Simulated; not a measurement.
Crystal: Mo2C.

```xyz
3
Lattice="3.0560 0.0000 0.0000 -1.5280 2.6466 0.0000 0.0000 0.0000 4.6390" Properties=species:S:1:pos:R:3 pbc="T T T"
Mo    1.5280    0.8822    3.4803
Mo    0.0000    1.7644    1.1587
C     0.0000    0.0000    2.3195
```

The cell comes from a database or a generator and needn't be the stable form of this composition.

```yaml
Program: an electronic-structure code
Task: single point
Functional: PBEsol
Potentials_or_basis: built-in PAW
Cutoff: "420 eV (not typed: the program's choice for these potentials)"
k_mesh: 10 × 10 × 6
Occupations: fermi-dirac, width 0.05 eV
Spin: no spin polarisation
```

On this cell: pressure -5.8 GPa; largest force 0.124 eV/Å; band gap on the k mesh none (metal or under the smearing width).

The same run follows on a disturbed copy (atoms moved at random, drawn with an rms of 0.05 Å):

```
CELL_PARAMETERS angstrom
3.05605 0.00000 0.00000
-1.52802 2.64662 0.00000
0.00000 0.00000 4.63896
ATOMIC_POSITIONS crystal
Mo 0.66399 0.32570 0.75906
Mo 0.33366 0.67430 0.24606
C 0.01016 0.01320 0.50049
```

Q: What changes?

A: The energy (extrapolated to zero smearing) moves by +15.0 meV/atom; pressure -7.8 GPa; largest force 1.071 eV/Å; band gap on the k mesh none (metal or under the smearing width).

Forces in eV/Å, atoms in the order of the input:
```
Mo   0.030  0.427 -0.981
Mo   0.173  0.019  0.860
C   -0.202 -0.446  0.122
```

Stress tensor (GPa, compression positive):
```
-8.41 -0.16 -0.41
-0.16 -9.08  1.11
-0.41  1.11 -5.97
```

Caveats: the PAW data sets come from PBE, with cores solved anew for the run's functional, which leaves a small shift of forces and pressure.

Time and hardware: of two timed runs behind this (PBEsol single point; inputs of 3 atoms), the shorter took 2.4 s of wall time and the longer 14 s, on one thread of Intel Xeon at 2.3 GHz. Launch command: `dft run input.yaml --threads 1 --pin off --max-ram 3584MiB --backend cpu --events-out ev --progress --plain --runs-dir out`. The hosts were shared, so the times are rough. The program was a development build.
